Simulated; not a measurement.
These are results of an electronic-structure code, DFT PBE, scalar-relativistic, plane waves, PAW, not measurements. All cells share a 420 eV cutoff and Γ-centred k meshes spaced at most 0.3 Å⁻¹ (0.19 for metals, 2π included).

Temperature and zero-point effects are left out. The comparison covers the computed candidates alone. For metals, differences of a few meV/atom aren't resolved. Spin–orbit coupling is left out. No run is spin-polarised.

Problem. Which of these relaxed structures of SbPd2 is the lowest in energy?
A.

```
Sb Pd
1.0
     0.00000    3.10735    3.10735
     3.10735    0.00000    3.10735
     3.10735    3.10735    0.00000
Sb Pd
1 2
Direct
  0.00000 0.00000 0.00000
  0.25000 0.25000 0.25000
  0.75000 0.75000 0.75000
```

B.

```
Sb Pd
1.0
     1.72682   -8.88224    0.00000
     1.72682    8.88224    0.00000
     0.00000    0.00000    7.03731
Sb Pd
4 8
Direct
  0.55733 0.44267 0.80212
  0.44267 0.55733 0.30212
  0.20504 0.79496 0.27266
  0.79496 0.20504 0.77266
  0.96130 0.03870 0.99511
  0.03870 0.96130 0.49511
  0.17524 0.82476 0.89496
  0.82476 0.17524 0.39496
  0.32990 0.67010 0.04788
  0.67010 0.32990 0.54788
  0.58625 0.41375 0.17296
  0.41375 0.58625 0.67296
```

Solution. B. The Cmc2_1 (No. 36) one; the other lies 98 meV/atom higher.

Cost: 4 of the runs behind this (PBE cell relaxation) needed 4.3 s to 3.5 min of wall time each, on 1 to 8 threads of various Intel Xeon processors. Launch command of the longest: `dft run input.yaml --threads 1 --pin off --max-ram 2560MiB --backend cpu --events-out ev --progress --plain --runs-dir out`. The hosts were shared, so the times are rough. The program was a development build.
